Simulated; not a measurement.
Runs of the program on AlAs. Symmetry: F-43m, No. 216, cubic system. Conventional cell: a = 5.661 Å, b = 5.661 Å, c = 5.661 Å, α = 90.00°, β = 90.00°, γ = 90.00°. As (site symmetry -43m) is surrounded by 4 Al at 2.45 Å. Around Al (site symmetry -43m) lie 4 As at 2.45 Å.

```tsv
task	level	potentials or basis	spin	cell	k mesh	cutoff (eV)	smearing	basis error allowed	gap on the mesh (eV)	pressure (GPa)
single point	PBE	all-electron LAPW, scalar-relativistic	off	as given	5 × 5 × 5	235	fermi-dirac 0.03 eV	0.002 eV/atom	1.65	2.6
single point	PBE	all-electron LAPW, scalar-relativistic	off	as given	8 × 8 × 8	257	gaussian 0.03 eV	0.001 eV/atom	1.44	2.6
band structure	PBEsol	all-electron LAPW, scalar-relativistic	off	as given	8 × 8 × 8	258	fermi-dirac 0.05 eV	0.001 eV/atom	1.33	0.5
band structure	PBE	all-electron LAPW, scalar-relativistic	off	as given	8 × 8 × 8	257	fermi-dirac 0.05 eV	0.001 eV/atom	1.44	2.6
relaxation of cell and atoms	PBEsol+D4	all-electron LAPW, scalar-relativistic	off	relaxed	8 × 8 × 8	-	fermi-dirac 0.05 eV	0.001 eV/atom	(a)	0.0
single point	PBE	all-electron LAPW, scalar-relativistic	off	as given	6 × 6 × 6	235	fermi-dirac 0.03 eV	0.002 eV/atom	1.44	2.6
phonons	PBE	all-electron LAPW, scalar-relativistic	off	as given	6 × 6 × 6	279	fermi-dirac 0.05 eV	0.001 eV/atom	1.44	-
phonons	PBEsol	all-electron LAPW, scalar-relativistic	off	as given	6 × 6 × 6	280	fermi-dirac 0.05 eV	0.001 eV/atom	1.33	-
Born charges and dielectric tensor	PBE	all-electron PAW datasets made for the crystal	off	as given	8 × 8 × 8	200	fixed	-	1.44	-
band structure	LDA	all-electron LAPW, relativistic spinors	SOC, no magnetisation	as given	6 × 6 × 6	258	fermi-dirac 0.05 eV	0.001 eV/atom	(b)	-1.2
single point	PBE	all-electron LAPW, scalar-relativistic	off	as given	8 × 8 × 8	257	gaussian 0.021 eV	0.001 eV/atom	1.44	2.6
single point	PBE	all-electron LAPW, scalar-relativistic	off	as given	8 × 8 × 8	257	gaussian 0.018 eV	0.001 eV/atom	1.44	2.6
```

**Question.** Fill in the values left out.

**Answer.** (a) 1.31; (b) 1.24.

Caveats: an odd mesh through Γ misses points on the zone boundary, where band edges often lie (some runs); the program warned that the printed levels may be off, so bands, gaps and densities of states are rough (some runs).

A k mesh can miss the band edges, and rows without SOC leave out spin-orbit coupling on As.

The runs don't all hold the same shells in valence.

Timing: 12 timed runs behind this needed 11 s to 2.9 min of wall time each (median 31 s), on one thread of Intel Xeon at 2.5 GHz (Skylake/Cascade Lake). Among them: PBE single point (5 runs, 2 atoms), 11 to 28 s each; PBE band structure (2 atoms), 30 s; PBEsol band structure (2 atoms), 32 s; PBEsol phonon run, 58 s; PBE phonon run, 62 s; LDA band structure with spin-orbit coupling (2 atoms), 1.7 min. Launch command: `dft run input.yaml --threads 1 --pin off --max-ram 3072MiB --backend cpu --events-out ev --progress --plain --runs-dir out`. Each time covers all that its run computed. The hosts were shared, so the times are rough. The program was a development build.
